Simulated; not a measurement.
Crystal: SiO2 (Cristobalite).

```
Si O
1.0
     4.98200    0.00000    0.00000
     0.00000    4.98200    0.00000
     0.00000    0.00000    6.96300
Si O
4 8
Direct
  0.79897 0.20103 0.75000
  0.70103 0.70103 0.50000
  0.20103 0.79897 0.25000
  0.29897 0.29897 0.00000
  0.10347 0.23989 0.82187
  0.26011 0.60347 0.07187
  0.89653 0.76011 0.32187
  0.73989 0.39653 0.57187
  0.60347 0.26011 0.92813
  0.76011 0.89653 0.67813
  0.39653 0.73989 0.42813
  0.23989 0.10347 0.17813
```

Base run:

- Program: an electronic-structure code
- Functional: r2SCAN
- Potentials or basis: built-in PAW
- Cutoff: 500 eV (not typed: the program's choice for these potentials)
- k mesh: 6 × 6 × 4
- Occupations: fermi-dirac, width 0.05 eV
- Spin: no spin polarisation

Its results: band gap on the k mesh 6.37 eV, direct; pressure 1.7 GPa; largest force 0.183 eV/Å.

Task: The run is repeated on the same cell with these changes: functional from r2SCAN to PBEsol; cutoff from 500 eV (not typed: the program's choice for these potentials) to 420 eV (not typed: the program's choice for these potentials). What comes out?

Result: Band gap on the k mesh 5.71 eV, direct; pressure 3.9 GPa; largest force 0.303 eV/Å.

r2SCAN gives the wider gap, since meta-GGAs in the generalised Kohn-Sham scheme recover part of the derivative discontinuity.

Caveats: the cell was measured hot, at 340 K; the PAW data sets come from PBE, with cores solved anew for the run's functional, which leaves a small shift of forces and pressure.

Wall time of the runs with 12 atoms in the input: PBEsol band structure, 59 s; r2SCAN band structure, 68 s. They ran on 4 threads of Intel Xeon at 2.5 GHz (Skylake/Cascade Lake). Launch command: `dft run input.yaml --threads 4 --pin off --max-ram 11264MiB --backend cpu --events-out ev --progress --plain --runs-dir out`. This isn't a like-for-like benchmark. The hosts were shared, so the times are rough. The program was a development build.
